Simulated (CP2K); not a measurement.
**TiPd under changes of volume**

One of the cells (16.079 Å³/atom); the others are scaled copies at fixed shape and fractional positions:

```
Pd Ti
1.0
     3.18000    0.00000    0.00000
     0.00000    3.18000    0.00000
     0.00000    0.00000    3.18000
Pd Ti
1 1
Direct
  0.00000 0.00000 0.00000
  0.50000 0.50000 0.50000
```

```yaml
Program: CP2K 2026.2
Functional: LDA
Potentials_or_basis: GTH_POTENTIALS Pd GTH-PADE-q18, Ti GTH-PADE-q12; TZVP-MOLOPT-PBE-GTH basis
Density_cutoff: 6803 eV
k_mesh: 8 × 8 × 8
Occupations: fermi-dirac, width 0.1 eV
Spin: no spin polarisation
```

```csv
volume (Å³/atom),energy over the lowest point (meV/atom),pressure (GPa)
15.114,0.00,-4.3
15.436,12.73,-7.9
15.757,?,?
16.079,57.44,-13.7
16.400,87.97,-16.2
16.722,123.10,-18.3
17.043,162.27,-20.2
```

What does the run at 15.757 Å³/atom give?

Energy over the lowest point 32.13 meV/atom; pressure -11.0 GPa.

Worked out: A Birch-Murnaghan fit of order 3 (a polynomial in V^(-2/3)) to the other rows has its minimum at 14.75 Å³/atom, just outside them, with B0 = V·E''(V) = 199 GPa and B' = 4.7. It gives 32.10 meV/atom at 15.757 Å³/atom, against the run's 32.13, and -dE/dV = -11.2 GPa, against -11.0.

Energies are extrapolated to zero smearing.

Caveats: the basis of atomic orbitals isn't converged, which shifts pressures, moduli and gaps.

Run times: 7 timed runs behind this (LDA single point; inputs of 2 atoms) took 39 to 70 s of wall time each (median 49 s), on one thread of AMD EPYC 9R45 (Zen 5). Launch command: `OMP_NUM_THREADS=1 cp2k.psmp -i tipd_eos.inp -o tipd_eos.out`. The hosts were shared with other jobs, which can slow a run.
